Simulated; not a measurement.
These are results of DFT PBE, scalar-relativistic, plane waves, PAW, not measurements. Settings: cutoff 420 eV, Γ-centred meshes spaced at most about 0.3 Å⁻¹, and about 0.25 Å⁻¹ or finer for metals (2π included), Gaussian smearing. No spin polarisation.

These are static total energies at zero pressure.

Two relaxed structures of SiNi:

A.

Space group Pmmn:1 (No. 59). a = 3.021 Å, b = 3.289 Å, c = 4.712 Å, α = 90.00°, β = 90.00°, γ = 90.00°
```
atom  site  symmetry       x       y       z
  Si    2a       mm2  0.5000  0.5000  0.8428
  Ni    2a       mm2  0.5000  0.5000  0.3421
```

B.

Space group Pmma (No. 51). a = 4.396 Å, b = 2.568 Å, c = 4.062 Å, α = 90.00°, β = 90.00°, γ = 90.00°
```
atom  site  symmetry       x       y       z
  Si    2e       mm2  0.7500  0.0000  0.6920
  Ni    2f       mm2  0.7500  0.5000  0.1808
```

Problem. Which form is favoured at zero pressure, and by what margin per atom?

Solution. A is lower, by 145 meV/atom. A has space group Pmmn (No. 59), 11.7 Å³/atom and no gap on its mesh; B has the AuCd (B19) type, space group Pmma (No. 51), 11.5 Å³/atom and no gap. Counting Si atoms around Ni (those within 1.25 times the shortest such distance or 1.15 times the sum of covalent radii, 1.27 where that leaves under three), A has Ni 6 and B has Ni 8. In A, Si is surrounded by 6 Ni at 2.35–2.40 Å and 4 Si at 2.68 Å; Ni is surrounded by 6 Si at 2.35–2.40 Å and 4 Ni at 2.68 Å. In B, Si has 4 Ni at 2.36–2.44 Å, 4 Si at 2.57–2.70 Å and 4 Ni at 2.60 Å; around Ni lie 4 Si at 2.36–2.44 Å, 4 Ni at 2.57–2.64 Å and 4 Si at 2.60 Å. Origin: A, reached from a cell as deposited in COD; B, invented. The lowest form computed isn't among them: it has the MnP type, space group Pnma (No. 62), 12.2 Å³/atom, is reached from a measured cell (COD) and lies 51 meV/atom below the best shown. Checks on A: no imaginary mode at Γ (other wave vectors untested).

A magnetic state wasn't ruled out in cells without spin, among them Pmmn, Pmma. Cells relaxed within their symmetry can be saddle points. Some structure types and database cells were kept out of the candidates from the start, so a known form may be missing.
